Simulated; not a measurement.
The system is Sb.

```
CELL_PARAMETERS angstrom
-1.57654 1.57654 2.71194
1.57654 -1.57654 2.71194
1.57654 1.57654 -2.71194
ATOMIC_POSITIONS crystal
Sb 0.00000 0.00000 0.00000
```

This isn't the form of Sb at room conditions, which is rhombohedral.

Base run:

| Item | Value |
| --- | --- |
| Program | unnamed code |
| Functional | PBEsol |
| Potentials or basis | all-electron LAPW, scalar-relativistic |
| Cutoff | 185 eV (chosen from the basis error) |
| Basis error allowed | 0.001 eV/atom |
| k mesh | 12 × 12 × 12 |
| Occupations | fermi-dirac, width 0.05 eV |
| Spin | no spin polarisation |

Its results: pressure -1.3 GPa.

Problem. The run is repeated on the same cell with these changes: functional from PBEsol to r2SCAN. What comes out?

Solution. Pressure 1.2 GPa.

Time and hardware: of two timed runs behind this, the shorter took 11 s of wall time and the longer 15 s, on one thread of AMD EPYC 7R13 (Zen 3) or AMD EPYC 7R43 (Zen 3). The hosts were shared, and the program was a development build.
